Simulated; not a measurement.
# Cu2O (Cuprite) (Pn-3m): settings compared

Aim: see how the results for Cu2O (Cuprite) move with the level of theory and the settings. Levels: revPBE+D4, PBE. Tasks: single point, equation of state, band structure.

Program: an electronic-structure code. These are calculated values, not measurements. Logs are shortened: lines on timing, memory, paths and dates and some standing lists are left out, and cuts for length are marked.

**Experimental background.**

From “Phonons, Nature of Bonding and Their Relation to Anomalous Thermal Expansion Behavior of M2O (M=Au, Ag, Cu)”, 2013, arxiv:1311.4701, for a bulk crystal of Cu2O: bulk modulus 112 GPa.

From “Importance of surface oxygen vacancies for ultrafast hot carrier relaxation and transport in Cu2O”, 2021, arxiv:2103.03167, for a bulk crystal of Cu2O: band gap 2.17 eV (direct).

The runs below are set against these values where they give the same quantity.

## (1) The structure

It takes space group Pn-3m (No. 224, cubic). Conventional cell: a = 4.260 Å, b = 4.260 Å, c = 4.260 Å, α = 90.00°, β = 90.00°, γ = 90.00°. Cu (site symmetry -3m) has 2 O at 1.84 Å as nearest neighbours. Around O (site symmetry -43m) lie 4 Cu at 1.84 Å.

## (2) Single point, revPBE+D4, 12.11 Å³/atom (volume scaled by 0.94)

Contents of input.yaml:

```yaml
crystal:
  lattice:
    - [4.1730368231, 0.0, 0.0]
    - [0.0, 4.1730368231, 0.0]
    - [0.0, 0.0, 4.1730368231]
  atoms:
    - { symbol: Cu, position: [0.75, 0.25, 0.75] }
    - { symbol: Cu, position: [0.75, 0.75, 0.25] }
    - { symbol: Cu, position: [0.25, 0.75, 0.75] }
    - { symbol: Cu, position: [0.25, 0.25, 0.25] }
    - { symbol: O, position: [0.5, 0.5, 0.5] }
    - { symbol: O, position: [0.0, 0.0, 0.0] }
hamiltonian:
  xc: revpbe
  pseudopotentials: { kind: paw }
  dispersion: d4
kpoints:
  mp_grid: { grid: [6, 6, 6] }
scf:
  occupations: { method: fermi_dirac, width: 0.05 }
output:
  forces: true
  stress: true
  eigenvalues: true
  write_density: true
  write_potential: true
  elf: true
  volumetric_format: npy
```

Potentials or basis: built-in PAW.

Command:

```
$ dft run input.yaml --threads 2 --pin off --max-ram 5120MiB --backend cpu --events-out ev --progress --plain --runs-dir out
```

Standard output:

```text
Warning: RAYON_NUM_THREADS=2 ignored (pool sized by the plan → 2); use --threads N
Engine: dft, x86_64-unknown-linux-gnu
Pseudopotentials: kind: paw
Pseudopotential: Cu, paw, valence charge 19, recommended cutoff 420 eV (normal), Cu.paw
Pseudopotential: O, paw, valence charge 6, recommended cutoff 420 eV (normal), O.paw
Functional definition: revPBE
  parameter kappa = 1.245
  parameter beta = 0.06672455060314922
  exchange = pbe_x(kappa = kappa, mu = beta*pi^2/3)
  correlation = pbe_c(beta = beta)
Crystal: 6 atoms, lattice volume = 72.670 Å³
Basis set: ecut = 420 eV, 1365 PW (Γ), exchange–correlation on 60×60×60 points (8 copies of the dense FFT grid, shifted against one another)
Bands: 53, of which v1, the nominal top of the filled ones, is band 44 counted from 1 (43 counted from 0)
Symmetry: 48 space group operations
Space group: Pn-3m (ITA 224), of the structure as read, at distance tolerance 4.2e-5 Å
k-points: 20 of 216
Non-local potential: Cu, projectors of the file, l = 0: 3, l = 1: 2, l = 2: 3, l = 3: 1
Non-local potential: O, projectors of the file, l = 0: 2, l = 1: 2, l = 2: 1
PAW form: soft (Blöchl's): semilocal exchange-correlation on the pseudo side does not see the compensation charge
PAW frozen core: Cu, regenerated for the run's functional, and the local potential with it (the file was generated under x = pbe(κ = 0.804, μ = 0.2195149727645171), c = pbe(β = 0.06672455060314922))
PAW frozen core: O, regenerated for the run's functional, and the local potential with it (the file was generated under x = pbe(κ = 0.804, μ = 0.2195149727645171), c = pbe(β = 0.06672455060314922))
PAW one-centre angular grid: Cu, 590 points (default); XC on 64 Gauss nodes
PAW one-centre angular grid: O, 110 points (default); XC on 64 Gauss nodes
Initial density: superposition of atomic densities (neutral atoms: chi_scale 0, normalization atom), corrected by the library's trained network
Initial wavefunctions: pseudopotential atomic-orbital guess
Functional: x = revpbe(κ = 1.245, μ = 0.2195149727645171), c = pbe(β = 0.06672455060314922)
SCF iter   1: F=—  HF=-27653.902412 eV  |F-HF|=—  |Δ(HF+E_count)|=         —  Δρ=6.19e-3  dr2=1.47e-2  ethr=1.77e-3  ⟨swp⟩=6.1  Hψ=3837  notcnv=0  defer=2
preconditioner: auto → Resta (q_TF=auto, 2.817 Å⁻¹)  ε∞=10.6  [insulator: Δε(μ)=0.684 eV  Ē_g=10.524 eV  σ=0.050 eV  W_gap=1.00  n_scr=26 (ndim 8)  ℏωp=32.6 eV  f_vac=0.015  D(μ)=0.00/eV (n_scr^D=0)  ε∞_Penn≈10.6]
SCF iter   2: F=—  HF=-27653.902782 eV  |F-HF|=—  |Δ(HF+E_count)|=   3.70e-4  Δρ=4.22e-3  dr2=6.70e-3  ethr=1.67e-5  ⟨swp⟩=2.0  Hψ=2143  notcnv=0  defer=52
SCF iter   3: F=—  HF=-27653.900587 eV  |F-HF|=—  |Δ(HF+E_count)|=   2.19e-3  Δρ=1.05e-3  dr2=3.55e-4  ethr=7.62e-6  ⟨swp⟩=2.4  Hψ=1683  notcnv=0  defer=52
SCF iter   4: F=—  HF=-27653.900886 eV  |F-HF|=—  |Δ(HF+E_count)|=   2.98e-4  Δρ=2.98e-4  dr2=3.85e-5  ethr=4.04e-7  ⟨swp⟩=2.0  Hψ=1273  notcnv=0  defer=52
SCF iter   5: F=—  HF=-27653.900741 eV  |F-HF|=—  |Δ(HF+E_count)|=   1.45e-4  Δρ=1.84e-4  dr2=1.53e-5  ethr=4.37e-8  ⟨swp⟩=2.4  Hψ=1472  notcnv=0  defer=52
SCF iter   6: F=—  HF=-27653.900744 eV  |F-HF|=—  |Δ(HF+E_count)|=   3.43e-6  Δρ=4.84e-5  dr2=9.20e-7  ethr=1.74e-8  ⟨swp⟩=2.0  Hψ=1523  notcnv=0  defer=52
SCF iter   7: F=—  HF=-27653.900744 eV  |F-HF|=—  |Δ(HF+E_count)|=   5.33e-7  Δρ=2.06e-5  dr2=2.21e-7  ethr=1.05e-9  ⟨swp⟩=2.2  Hψ=1521  notcnv=0  defer=52
SCF iter   8: F=-27653.900745 eV  HF=-27653.900745 eV  |F-HF|=4.48e-9  |Δ(HF+E_count)|=   5.37e-8  Δρ=2.31e-6  dr2=3.31e-9  ethr=1.14e-10  ⟨swp⟩=10.4  Hψ=6562  notcnv=0
SCF 1 converged in 8 iterations: F = -27653.900745 eV  dr2 = 3.31e-9
SCF converged after 8 iterations
Free energy (F): -27653.900745 eV
Harris-Foulkes:  -27653.900745 eV  (|F-HF|=4.48e-9)
Internal energy: -27653.900722 eV  (E = F + TS)
E sigma→0 (E₀):  -27653.900733 eV
Entropy (-TS):   -0.000023 eV (-0.004 meV/atom)
Fermi energy:    12.628120 eV
--- Per-component energies (eV) ---
  E_band       = -1745.967550
  E_kinetic    = 1549.685018
  E_local      = -19308.647698  (includes V_loc(G=0)·N_el)
  E_nonlocal   = 1672.195310
  E_hartree    = 8440.398154
  E_xc         = -501.758162
  E_vxc        = -644.293599  (∫ρ·V_xc dr)
  E_paw        = -6996.179783  (= ΣΔE_a)
  E_vpaw       = -1895.709472  (= ΣTr[D̂ρ^β])
  E_aug_tail   = 0.006312  (compensation charges beyond the density's cutoff)
  E_ewald      = -12505.546007
  E_disp       = -3.903107  (pairwise vdW)
  E_core_change = -0.150760  (= ΣΔE_core)
  E_smearing   = -0.000023  (= −TS)
  E_closure    = -0.000000  (closes the sum)
  Σ components = -27653.900745   (vs F -27653.900745, Δ=0.00e0)
--- Forces (eV/Å), atoms counted from 1 ---
  atom   1  Cu     0.00000000    -0.00000000    -0.00000000
  atom   2  Cu     0.00000000     0.00000000    -0.00000000
  atom   3  Cu     0.00000000    -0.00000000    -0.00000000
  atom   4  Cu     0.00000000    -0.00000000     0.00000000
  atom   5  O      0.00000000    -0.00000000     0.00000000
  atom   6  O      0.00000000    -0.00000000     0.00000000
  max |Σ_I F_I| component: 8.10e-18 eV/Å
--- Stress (GPa, compression-positive) ---
        7.538276       0.000000       0.000000
        0.000000       7.538276       0.000000
        0.000000       0.000000       7.538276
  P = ⅓ Tr σ = 7.5383 GPa (75.383 kbar)
--- Band table (eV; the first three rows and the last of 20) ---
  k-point 0: bands = ["-100.1433", "-100.1411", "-100.1411", "-100.1411", "-57.6629", "-57.6437", "-57.6437", "-57.6437", "-57.4053", "-57.4053", "-57.3951", "-57.3951", "-57.3951", "-57.3907", "-57.3907", "-57.3907", "-8.5772", "-7.7060", "4.3982", "4.3982", "4.3982", "6.9430", "7.0336", "7.0336", "7.0336", "8.8995", "8.8995", "9.0479", "9.0479", "9.0479", "10.0238", "10.0238", "10.1520", "10.1520", "10.1520", "10.3045", "10.3045", "10.3045", "10.5287", "10.5287", "10.5287", "12.2425", "12.2425", "12.2425", "12.9227", "13.2430", "13.2430", "20.5623", "20.5623", "20.5623", "21.7387", "21.7387", "21.7387"]
  k-point 1: bands = ["-100.1432", "-100.1413", "-100.1412", "-100.1412", "-57.6616", "-57.6450", "-57.6437", "-57.6437", "-57.4046", "-57.4043", "-57.3958", "-57.3949", "-57.3949", "-57.3917", "-57.3909", "-57.3909", "-8.5189", "-7.7639", "4.4772", "4.5087", "4.5087", "6.3973", "6.7450", "6.7450", "7.4248", "8.9527", "9.0488", "9.0791", "9.2624", "9.2624", "10.0094", "10.0454", "10.0863", "10.1916", "10.1916", "10.1952", "10.3687", "10.3687", "10.3756", "10.5018", "10.5018", "11.2389", "12.1675", "12.1675", "13.1656", "13.7212", "14.3241", "20.0336", "20.3532", "20.4154", "20.4154", "21.1416", "21.1416"]
  k-point 2: bands = ["-100.1428", "-100.1417", "-100.1412", "-100.1412", "-57.6581", "-57.6485", "-57.6437", "-57.6437", "-57.4027", "-57.4017", "-57.3977", "-57.3944", "-57.3944", "-57.3944", "-57.3915", "-57.3915", "-8.3591", "-7.9227", "4.7220", "4.8079", "4.8079", "5.7280", "6.1817", "6.1817", "7.8922", "8.9430", "9.1164", "9.3867", "9.6157", "9.6157", "9.7894", "9.8832", "9.9766", "10.1048", "10.1354", "10.1354", "10.2748", "10.3067", "10.4195", "10.4195", "10.6964", "10.6964", "11.9666", "11.9666", "13.8242", "14.8762", "15.0693", "18.3008", "20.1285", "20.1285", "20.1616", "20.3508", "20.3508"]
  k-point 19: bands = ["-100.1419", "-100.1416", "-100.1416", "-100.1416", "-57.6636", "-57.6436", "-57.6436", "-57.6436", "-57.4043", "-57.4043", "-57.4043", "-57.3912", "-57.3912", "-57.3910", "-57.3910", "-57.3910", "-8.3715", "-7.7963", "4.5149", "4.5149", "4.5149", "6.0689", "6.0689", "6.0689", "8.6803", "8.6803", "8.6803", "9.4537", "9.4537", "9.7176", "9.7176", "9.7176", "10.1005", "10.1005", "10.1005", "10.3183", "10.3183", "10.3183", "10.4693", "10.4693", "11.1987", "11.6202", "11.6202", "11.6202", "14.5779", "14.5779", "14.5779", "17.3500", "17.3500", "17.3500", "19.4653", "20.5897", "26.5638"]
```

Run time: 2.6 s. Hardware: 2 threads of AMD EPYC 7B13 (Zen 3), shared host; peak memory 0.45 GiB.

Results:

```
Free energy            : -27653.9007 eV
Pressure               : 7.5 GPa
Band gap on the k mesh : 0.68 eV, direct
```

Caveat: the pressure holds a Pulay correction of +0.4 GPa for the finite cutoff; the PAW data sets come from PBE, with cores solved anew for the run's functional, which leaves a small shift of forces and pressure.

## (3) Single point, revPBE+D4, 12.37 Å³/atom (volume scaled by 0.96)

Changes to input.yaml since step 2:

```diff
@@ -2,5 +2,5 @@
   lattice:
-    - [4.1730368231, 0.0, 0.0]
-    - [0.0, 4.1730368231, 0.0]
-    - [0.0, 0.0, 4.1730368231]
+    - [4.2024253747, 0.0, 0.0]
+    - [0.0, 4.2024253747, 0.0]
+    - [0.0, 0.0, 4.2024253747]
   atoms:
@@ -24,5 +24 @@
   eigenvalues: true
-  write_density: true
-  write_potential: true
-  elf: true
-  volumetric_format: npy
```

Potentials or basis: built-in PAW.

Command:

```
$ dft run input.yaml --threads 2 --pin off --max-ram 5120MiB --backend cpu --events-out ev --progress --plain --runs-dir out
```

Wall time 2.2 s (2 threads of AMD EPYC 7B13 (Zen 3), shared host); peak memory 0.45 GiB.

It converged, with:

```
Free energy            : -27653.9578 eV
Pressure               : 4.4 GPa
Band gap on the k mesh : 0.63 eV, direct
```

Caveat: the pressure holds a Pulay correction of +0.4 GPa for the finite cutoff; the PAW data sets come from PBE, with cores solved anew for the run's functional, which leaves a small shift of forces and pressure.

## (4) Single point, revPBE+D4, 12.63 Å³/atom (volume scaled by 0.98)

Changes to input.yaml since step 3:

```diff
@@ -2,5 +2,5 @@
   lattice:
-    - [4.2024253747, 0.0, 0.0]
-    - [0.0, 4.2024253747, 0.0]
-    - [0.0, 0.0, 4.2024253747]
+    - [4.2314085345, 0.0, 0.0]
+    - [0.0, 4.2314085345, 0.0]
+    - [0.0, 0.0, 4.2314085345]
   atoms:
```

Command:

```
$ dft run input.yaml --threads 2 --pin off --max-ram 5120MiB --backend cpu --events-out ev --progress --plain --runs-dir out
```

Run time: 2.2 s. Hardware: 2 threads of AMD EPYC 7B13 (Zen 3), shared host; peak memory 0.43 GiB.

It converged, with:

```yaml
Free_energy: -27653.9863 eV
Pressure: 1.6 GPa
Band_gap_on_the_k_mesh: 0.58 eV, direct
```

Caveat: the pressure holds a Pulay correction of +0.4 GPa for the finite cutoff; the PAW data sets come from PBE, with cores solved anew for the run's functional, which leaves a small shift of forces and pressure.

## (5) Single point, revPBE+D4, 12.88 Å³/atom

Changes to input.yaml since step 4:

```diff
@@ -2,5 +2,5 @@
   lattice:
-    - [4.2314085345, 0.0, 0.0]
-    - [0.0, 4.2314085345, 0.0]
-    - [0.0, 0.0, 4.2314085345]
+    - [4.26, 0.0, 0.0]
+    - [0.0, 4.26, 0.0]
+    - [0.0, 0.0, 4.26]
   atoms:
```

Command:

```
$ dft run input.yaml --threads 2 --pin off --max-ram 5120MiB --backend cpu --events-out ev --progress --plain --runs-dir out
```

Wall time 2.7 s (2 threads of AMD EPYC 7B13 (Zen 3), shared host); peak memory 0.44 GiB.

Results (log left out):

```yaml
Free_energy: -27653.9896 eV
Pressure: -0.9 GPa
Band_gap_on_the_k_mesh: 0.54 eV, direct
```

Caveat: the pressure holds a Pulay correction of +0.4 GPa for the finite cutoff; the PAW data sets come from PBE, with cores solved anew for the run's functional, which leaves a small shift of forces and pressure.

## (6) Single point, revPBE+D4, 13.14 Å³/atom (volume scaled by 1.02)

Changes to input.yaml since step 5:

```diff
@@ -2,5 +2,5 @@
   lattice:
-    - [4.26, 0.0, 0.0]
-    - [0.0, 4.26, 0.0]
-    - [0.0, 0.0, 4.26]
+    - [4.2882127427, 0.0, 0.0]
+    - [0.0, 4.2882127427, 0.0]
+    - [0.0, 0.0, 4.2882127427]
   atoms:
```

Potentials or basis: built-in PAW.

Command:

```
$ dft run input.yaml --threads 2 --pin off --max-ram 5120MiB --backend cpu --events-out ev --progress --plain --runs-dir out
```

Run time: 2.4 s. Hardware: 2 threads of AMD EPYC 7B13 (Zen 3), shared host; peak memory 0.45 GiB.

The run converged. Its results:

| Property | Result |
| --- | --- |
| Free energy | -27653.9701 eV |
| Pressure | -3.1 GPa |
| Band gap on the k mesh | 0.49 eV, direct |

Caveat: the pressure holds a Pulay correction of +0.4 GPa for the finite cutoff; the PAW data sets come from PBE, with cores solved anew for the run's functional, which leaves a small shift of forces and pressure.

## (7) Single point, revPBE+D4, 13.40 Å³/atom (volume scaled by 1.04)

Changes to input.yaml since step 6:

```diff
@@ -2,5 +2,5 @@
   lattice:
-    - [4.2882127427, 0.0, 0.0]
-    - [0.0, 4.2882127427, 0.0]
-    - [0.0, 0.0, 4.2882127427]
+    - [4.3160590603, 0.0, 0.0]
+    - [0.0, 4.3160590603, 0.0]
+    - [0.0, 0.0, 4.3160590603]
   atoms:
@@ -24 +24,5 @@
   eigenvalues: true
+  write_density: true
+  write_potential: true
+  elf: true
+  volumetric_format: npy
```

Command:

```
$ dft run input.yaml --threads 2 --pin off --max-ram 5120MiB --backend cpu --events-out ev --progress --plain --runs-dir out
```

Wall time 3.2 s (2 threads of AMD EPYC 7B13 (Zen 3), shared host); peak memory 0.45 GiB.

The run converged. Its results:

```
Free energy            : -27653.9306 eV
Pressure               : -5.1 GPa
Band gap on the k mesh : 0.45 eV, direct
```

Caveat: the pressure holds a Pulay correction of +0.4 GPa for the finite cutoff; the PAW data sets come from PBE, with cores solved anew for the run's functional, which leaves a small shift of forces and pressure.

## (8) Single point, revPBE+D4, 13.66 Å³/atom (volume scaled by 1.06)

Changes to input.yaml since step 7:

```diff
@@ -2,5 +2,5 @@
   lattice:
-    - [4.3160590603, 0.0, 0.0]
-    - [0.0, 4.3160590603, 0.0]
-    - [0.0, 0.0, 4.3160590603]
+    - [4.3435506235, 0.0, 0.0]
+    - [0.0, 4.3435506235, 0.0]
+    - [0.0, 0.0, 4.3435506235]
   atoms:
@@ -24,5 +24 @@
   eigenvalues: true
-  write_density: true
-  write_potential: true
-  elf: true
-  volumetric_format: npy
```

Command:

```
$ dft run input.yaml --threads 2 --pin off --max-ram 5120MiB --backend cpu --events-out ev --progress --plain --runs-dir out
```

It took 2.4 s on 2 threads of AMD EPYC 7B13 (Zen 3), shared host; peak memory 0.45 GiB.

Results (log left out):

| Quantity | Value |
| --- | --- |
| Free energy | -27653.8734 eV |
| Pressure | -6.8 GPa |
| Band gap on the k mesh | 0.42 eV, direct |

Caveat: the pressure holds a Pulay correction of +0.4 GPa for the finite cutoff; the PAW data sets come from PBE, with cores solved anew for the run's functional, which leaves a small shift of forces and pressure.

## (9) Equation of state, revPBE+D4

Potentials or basis: built-in PAW.

No new run: the results of the series are fitted here.

What came out:

* Equilibrium volume: 12.79 Å³/atom
* Bulk modulus: 121 GPa
* Pressure derivative of the bulk modulus: 4.8

Energy against volume, from the lowest point:
```tsv
volume (Å³/atom)	energy (meV/atom)
12.112	14.82
12.369	5.31
12.627	0.55
12.885	0.00
13.142	3.26
13.400	9.84
13.658	19.37
```

Caveat: the potentials were made for another functional, which shifts forces and pressure; the run has no spin polarisation.

## (10) Band structure, PBE

Contents of input.yaml:

```yaml
crystal:
  lattice:
    - [4.26, 0.0, 0.0]
    - [0.0, 4.26, 0.0]
    - [0.0, 0.0, 4.26]
  atoms:
    - { symbol: Cu, position: [0.75, 0.25, 0.75] }
    - { symbol: Cu, position: [0.75, 0.75, 0.25] }
    - { symbol: Cu, position: [0.25, 0.75, 0.75] }
    - { symbol: Cu, position: [0.25, 0.25, 0.25] }
    - { symbol: O, position: [0.5, 0.5, 0.5] }
    - { symbol: O, position: [0.0, 0.0, 0.0] }
hamiltonian:
  xc: pbe
  pseudopotentials: { kind: paw, accuracy: standard }
kpoints:
  mp_grid: { grid: [6, 6, 6] }
  band_path:
    path:
      - [[0.0, 0.0, 0.0], [0.0, 0.5, 0.0], [0.5, 0.5, 0.0], [0.0, 0.0, 0.0], [0.5, 0.5, 0.5], [0.0, 0.5, 0.0]]
      - [[0.5, 0.5, 0.0], [0.5, 0.5, 0.5]]
    npoints: 14
scf:
  occupations: { method: fermi_dirac, width: 0.05 }
  n_extra_bands: 15
output:
  forces: true
  stress: true
  eigenvalues: true
  fatbands: false
```

Potentials or basis: SSSP efficiency PAW.

Command:

```
$ dft run input.yaml --threads 2 --pin off --max-ram 5120MiB --backend cpu --events-out ev --progress --plain --runs-dir out
```

Run time: 16 s. Hardware: 2 threads of AMD EPYC 7B13 (Zen 3), shared host; peak memory 1.3 GiB.

Results (log left out):

* Free energy: -12729.4573 eV
* Pressure: 3.4 GPa
* Band gap on the k mesh: 0.54 eV, direct
* Band gap along the path: 0.54 eV, direct

Levels at the corners of the path, in eV from the valence-band top:
| point | band 26 | band 27 | band 28 | band 29 | band 30 | band 31 |
| --- | --- | --- | --- | --- | --- | --- |
| Γ | 0.00 | 0.00 | 0.00 | 0.54 | 1.21 | 1.21 |
| X | -1.20 | -0.39 | -0.39 | 2.25 | 2.25 | 4.21 |
| M | -1.21 | -0.66 | -0.66 | 1.90 | 1.90 | 3.84 |
| Γ | 0.00 | 0.00 | 0.00 | 0.54 | 1.21 | 1.21 |
| R | -0.57 | -0.57 | -0.57 | 2.43 | 2.43 | 2.43 |
| X | -1.20 | -0.39 | -0.39 | 2.25 | 2.25 | 4.21 |
| M | -1.21 | -0.66 | -0.66 | 1.90 | 1.90 | 3.84 |
| R | -0.57 | -0.57 | -0.57 | 2.43 | 2.43 | 2.43 |

## (11) How close it comes

Step 9. Measured bulk modulus of Cu2O: 112 GPa (quoted in “Phonons, Nature of Bonding and Their Relation to Anomalous Thermal Expansion Behavior of M2O (M=Au, Ag, Cu)”, 2013, arxiv:1311.4701). This calculation gives 121 GPa (+8.1 %). The fit is for a static lattice scaled at fixed shape and fixed fractional positions.

Step 10. Measured gap of Cu2O: 2.17 eV (direct; quoted in “Importance of surface oxygen vacancies for ultrafast hot carrier relaxation and transport in Cu2O”, 2021, arxiv:2103.03167). This calculation gives 0.54 eV (-1.63 eV). So large a miss can be the level of theory's own, or it may mean another phase, state or a wrong row. The value is that of PBE, without temperature or zero-point motion. Semilocal functionals fall short of measured gaps as a rule.
